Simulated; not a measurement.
**RuAs2 (As2Ru-type): zero-pressure volume and bulk modulus with PBE + D3(BJ)**

An exercise on one series of results from a longer session: the logs are not shown, and one member is left open.

Method: DFT PBE + D3(BJ), scalar-relativistic, plane waves, PAW.

2 further runs of the same task are left out: 1 that didn't finish, 1 set aside as unsound or not needed. Runs told in other sessions of the task aren't counted.

## The structure to begin with

Symmetry: Pnnm, No. 58, orthorhombic system. The conventional cell has a = 5.437 Å, b = 6.180 Å, c = 2.965 Å, α = 90.00°, β = 90.00°, γ = 90.00°. Around As (site symmetry m) lie 3 Ru at 2.44 to 2.47 Å and 1 As at 2.49 Å. Around Ru (site symmetry 2/m) lie 6 As at 2.44 to 2.47 Å.

As a file:

```cif
data_structure
_symmetry_space_group_name_H-M 'P 1'
_symmetry_Int_Tables_number 1
_cell_length_a 5.4365
_cell_length_b 6.1803
_cell_length_c 2.9653
_cell_angle_alpha 90.000
_cell_angle_beta 90.000
_cell_angle_gamma 90.000
_cell_volume 99.63
loop_
_atom_site_label
_atom_site_type_symbol
_atom_site_fract_x
_atom_site_fract_y
_atom_site_fract_z
_atom_site_occupancy
As1 As 0.16977 0.36520 0.00000 1
As2 As 0.83023 0.63480 0.00000 1
As3 As 0.66977 0.13480 0.50000 1
As4 As 0.33023 0.86520 0.50000 1
Ru1 Ru 0.00000 0.00000 0.00000 1
Ru2 Ru 0.50000 0.50000 0.50000 1
```

At PBE, an earlier run found 5.27 GPa for this cell of 16.605 Å³/atom (4×4×8 mesh), mesh gap 0.50 eV. The cell is compressed at this level.

The first run:

File input.yaml:

```yaml
crystal:
  lattice:
    - [5.4365253299, 0.0, 0.0]
    - [0.0, 6.1803454949, 0.0]
    - [0.0, 0.0, 2.9652551124]
  atoms:
    - { symbol: As, position: [0.1697697665, 0.3651977767, 0.0] }
    - { symbol: As, position: [0.8302302335, 0.6348022233, 0.0] }
    - { symbol: As, position: [0.6697697665, 0.1348022233, 0.5] }
    - { symbol: As, position: [0.3302302335, 0.8651977767, 0.5] }
    - { symbol: Ru, position: [0.0, 0.0, 0.0] }
    - { symbol: Ru, position: [0.5, 0.5, 0.5] }
basis:
  ecutwfc: 420
  ecutrho_ratio: 4
kpoints:
  mp_grid: { grid: [4, 4, 8] }
hamiltonian:
  xc: pbe
  dispersion: d3bj
scf:
  occupations: { method: gaussian, width: 0.05 }
output:
  forces: true
  stress: true
  eigenvalues: true
relax:
  f_tol: 0.02
  max_steps: 40
  cell: { stress_tol: 0.2, fix: [volume] }
```

Started as:

```sh
$ dft run input.yaml --threads 4 --pin off --max-ram 8192MiB --backend cpu --events-out ev --progress --plain --runs-dir out
```

Among the steps run: At the given cell; Stepping to 16.672 Å³/atom; Stepping to 16.616 Å³/atom; Volume × 0.98 of the new zero; Volume × 1.02 of the new zero; Volume × 0.96 of the new zero; Volume × 1.04 of the new zero.

One table of the session follows, with a row left open; its other results are not shown here.

It belongs to the step «Energy and pressure against volume». 

```
volume (Å³/atom)  energy (meV/atom)  pressure (GPa)
          15.951              14.56            7.29
          16.284                  ?               ?
          16.616               0.00            0.03
          16.948               3.22           -3.06
          17.281              12.44           -5.78
```

Q: Estimate the row for volume (Å³/atom) = 16.284 from the others.

Worked estimate for «energy (meV/atom)». A straight line through the neighbours (15.951, 14.56) and (16.616, 0.00) gives 14.56 + (0.00 − 14.56) × (16.284 − 15.951) / (16.616 − 15.951) = 7.27; a parabola fitted to 3 rows on both sides gives 3.77.

As computed: energy (meV/atom): 3.50; pressure (GPa): 3.44. In «energy (meV/atom)» the line misses by +3.77 and the parabola by +0.27.

Cost: 8 of the runs behind this (inputs of 6 atoms) took 8.4 to 19 s of wall time each (median 16 s), on 4 threads of Arm Neoverse V1. Among them: PBE fixed-volume relaxation, 19 s. The hosts were shared, and the program was a development build.
